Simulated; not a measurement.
ScPt: zone-centre modes under pressure

ScPt, Pm-3m, a = 3.260 Å. The structure is a COD entry; whether it is the stable form wasn't checked. The program: PBEsol, PAW, 420 eV, Γ-centred 14×14×14 mesh on 2 atoms, Fermi-Dirac smearing 0.15 eV; no spin polarisation. Cell and atoms are relaxed at each pressure with the symmetry kept; optical modes at Γ by linear response, in cm⁻¹, the highest.

| P (GPa) | V (Å³/atom) | ω1 |
| --- | --- | --- |
| 0 | 17.327 | 168.7 |
| 3 | 16.999 | 178.5 |
| 10 | 16.345 | ? |

Problem. Get the mode's Grüneisen parameter γ = −d ln ω/d ln V from the other rows and predict the missing frequency.

Solution. ln(V/V0) = 0.0000, -0.0191, -0.0583; a line through ln(ω/ω0) of the 2 known rows gives ω1: γ = 2.956, predicted 200.4, computed 198.5. The miss is 1.0 %, or 6 % of the shift under pressure, so a constant γ serves at that level. In a metal these frequencies hang on the mesh and smearing.

Spin–orbit coupling is left out, which can shift energies with elements as heavy as these.

Cost: 3 runs of about 0.74 core-minutes in all, on AMD EPYC 9R45 (Zen 5) (shared hosts).